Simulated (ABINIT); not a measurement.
A run of ABINIT 10.8.3 (patched build):

The input run.abi:

```
# Datasets
ndtset 3

# Pseudopotentials
pp_dirpath "./"
pseudos "Sr.upf, C.upf"

# Structure
acell 3*1.0
rprim
    -3.8874500973     3.8874500973     6.3929434796
     3.8874500973    -3.8874500973     6.3929434796
     3.8874500973     3.8874500973    -6.3929434796
ntypat 2
znucl 38 6
natom 3
typat 1 2 2
xred
            0.0            0.0            0.0
   0.5880000000   0.5880000000            0.0
   0.4120000000   0.4120000000            0.0

# Plane-wave basis
ecut 31.0

# k points
ngkpt 8 8 8
nshiftk 1
shiftk 0.0 0.0 0.0

# Exchange and correlation
ixc 7

# Bands and occupations
nband 9
occopt 1

# SCF cycle
nstep 80
diemac 6.0

# Output
prteig 0
prtebands 0
prtwf 0
prtden 0
prtpot 0

# Dataset 1: ground state
kptopt1 1
tolvrs1 1.0e-15
prtwf1 1

# Dataset 2: derivatives of the wave functions by k
iscf2 -3
rfelfd2 2
rfdir2 1 1 1
getwfk2 1
kptopt2 2
nqpt2 1
qpt2 0.0 0.0 0.0
tolwfr2 1.0e-18
prtwf2 1

# Dataset 3: response at q = 0 to electric field
rfelfd3 3
rfdir3 1 1 1
getwfk3 1
getddk3 2
kptopt3 2
nqpt3 1
qpt3 0.0 0.0 0.0
tolvrs3 1.0e-8
```

File mrgddb.in:

```
merged_DDB
SrC2
2
runo_DS1_DDB
runo_DS3_DDB
```

The input anaddb.abi:

```
ddb_filepath "merged_DDB"
output_file "anaddb.abo"
outdata_prefix "ana"
asr 1
chneut 1
dipdip 1
dieflag 2
enunit 0
```

Potentials or basis: PseudoDojo NC SR LDA v0.4.1 standard.

Launch:

```sh
$ mpirun --bind-to none -np 4 abinit run.abi > log 2>&1
$ mrgddb < mrgddb.in > mrgddb.log 2>&1
$ anaddb anaddb.abi > anaddb.log 2>&1
```

Hardware: 4 MPI ranks on AMD EPYC 9R45 96-Core Processor (Zen 5) (shared host).

Problem. How long does it take, and how much memory?

Solution. Run time: 2.4 min on 4 MPI ranks on AMD EPYC 9R45 96-Core Processor (Zen 5), with other jobs on the host, peak memory 0.72 GiB a rank. Counts: scf iterations 69, mpi ranks 4, k points 59, bands 9, plane waves 3216.
